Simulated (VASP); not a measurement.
Wanted: the native input for a VASP 6.6.1 run.

| Item | Value |
| --- | --- |
| Task | single point |
| Functional | PBEsol |
| Potentials or basis | VASP PAW PBE potentials, release 64 (Si) |
| Cutoff | 350 eV |
| k mesh | 2 × 3 × 3 |
| Occupations | gaussian, width 0.03 eV |
| Spin | collinear spin, ferromagnetic start |
| Starting moments | [0.0, 0.0, 0.0, 0.0, 0.0, 0.0, 0.0, 0.0, 0.0, 0.0, 0.0, 0.1, 0.1, 0.1, 0.0, 0.0, 0.0, 0.0, 0.0, 0.1, 0.0, 0.0, 0.0] μB |
| Dq | 0 |
| Further INCAR settings | LREAL = Auto; ALGO = Normal; EDIFF = 1e-05; NBANDS = 67 |

The structure of Si (a cell with a defect) lies in POSCAR:

```
Si
1.0
    0.0000000000      8.1555000000      8.1555000000
    5.4370000000      0.0000000000      5.4370000000
    5.4370000000      5.4370000000      0.0000000000
Si
23
Direct
    0.0000000000      0.0000000000      0.5000000000
    0.0000000000      0.5000000000      0.0000000000
    0.0000000000      0.5000000000      0.5000000000
    0.3333330000      0.0000000000      0.0000000000
    0.3333330000      0.0000000000      0.5000000000
    0.3333330000      0.5000000000      0.0000000000
    0.3333330000      0.5000000000      0.5000000000
    0.6666670000      0.0000000000      0.0000000000
    0.6666670000      0.0000000000      0.5000000000
    0.6666670000      0.5000000000      0.0000000000
    0.6666670000      0.5000000000      0.5000000000
    0.0833333333      0.1250000000      0.1250000000
    0.0833333333      0.1250000000      0.6250000000
    0.0833333333      0.6250000000      0.1250000000
    0.0833333333      0.6250000000      0.6250000000
    0.4166663333      0.1250000000      0.1250000000
    0.4166663333      0.1250000000      0.6250000000
    0.4166663333      0.6250000000      0.1250000000
    0.4166663333      0.6250000000      0.6250000000
    0.7500003333      0.1250000000      0.1250000000
    0.7500003333      0.1250000000      0.6250000000
    0.7500003333      0.6250000000      0.1250000000
    0.7500003333      0.6250000000      0.6250000000
```

These files were run (other wordings do the same):

INCAR

```
PREC = Accurate ; ENCUT = 350
EDIFF = 1E-5 ; ISMEAR = 0
SIGMA = 0.03 ; LREAL = Auto
LASPH = True ; NELM = 120
ALGO = Normal ; ISIF = 2
LWAVE = False ; LCHARG = False
ISPIN = 2 ; MAGMOM = 0 0 0 0 0 0 0 0 0 0 0 0.1 0.1 0.1 0 0 0 0 0 0.1 0 0 0
LORBIT = 11 ; GGA = PS
NBANDS = 67 ; KPAR = 4
```

KPOINTS

```
Automatic mesh
0
Gamma
  2 3 3
```

Potentials or basis: VASP PAW PBE potentials, release 64 (Si).

Command:

```console
$ cat potpaw_PBE.64/Si/POTCAR > POTCAR
$ mpirun -np 4 vasp_std > vasp.out
```

Results of the run:

The pressure is -1.1 GPa. The largest force is 0.408 eV/Å. The band gap on the k mesh is none (metal or under the smearing width). The net moment is 0.08 μB per cell. The valence electrons inside the program's atomic spheres are Si 1.68, 1.69, 1.63.

Caveat: the PAW data sets were made with another functional, which shifts forces and pressure a little; the cell was measured hot, at 618 K.

Wall time 2.1 min on 4 MPI ranks on Intel(R) Xeon(R) Platinum 8488C (Sapphire Rapids) (shared host), peak memory 0.59 GiB a rank.
